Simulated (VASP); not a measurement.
The system is NbIr.

```xyz
2
Lattice="2.8503 0.0000 0.0000 0.0000 2.8503 0.0000 0.0000 0.0000 3.8610" Properties=species:S:1:pos:R:3 pbc="T T T"
Ir    0.0000    0.0000    0.0000
Nb    1.4252    1.4252    1.9305
```

```yaml
Program: VASP 6.6.1
Task: relaxation of cell and atoms
Functional: BEEF-vdW
Potentials_or_basis: VASP PAW PBE potentials, release 64 (Ir, Nb_sv)
Cutoff: 600 eV
k_mesh: 9 × 9 × 7
Occupations: fermi-dirac, width 0.05 eV
Spin: no spin polarisation
```

At the start: pressure 7.7 GPa; volume 15.68 Å³/atom.

**Question.** Where does the relaxation end?

**Answer.** Over 12 steps the energy falls by 10.8 meV/atom and the volume is 16.13 Å³/atom (+2.8 %); space group P4/mmm (No. 123, to 0.05 Å).

Step by step:
```csv
step,energy change (eV),largest force (eV/Å),pressure (GPa),volume (Å³)
1,0.0000,0.0000,7.66,31.37
2,0.1243,0.0000,-16.43,34.89
3,-0.0214,0.0000,-0.25,32.31
4,-0.0214,0.0000,-0.08,32.28
5,-0.0214,0.0000,0.06,32.26
6,-0.0215,0.0000,0.11,32.25
7,-0.0215,0.0000,0.10,32.25
8,-0.0215,0.0000,0.13,32.25
9,-0.0215,0.0000,0.15,32.25
10,-0.0215,0.0000,0.12,32.25
11,-0.0215,0.0000,-0.16,32.30
12,-0.0215,0.0000,0.03,32.26
```

Final structure:
```
CELL_PARAMETERS angstrom
2.87135 0.00000 0.00000
0.00000 2.87135 0.00000
0.00000 0.00000 3.91292
ATOMIC_POSITIONS crystal
Ir 0.00000 0.00000 0.00000
Nb 0.50000 0.50000 0.50000
```

Caveat: the PAW data sets were made with another functional, which shifts forces and pressure a little.

The BEEF-vdW cell relaxation behind this (2 atoms in its input) took 3.6 min (wall time) on one MPI rank of Intel Xeon Platinum 8488C (Sapphire Rapids). Command: `mpirun -np 1 vasp_std > vasp.out`. The host was shared with other jobs.
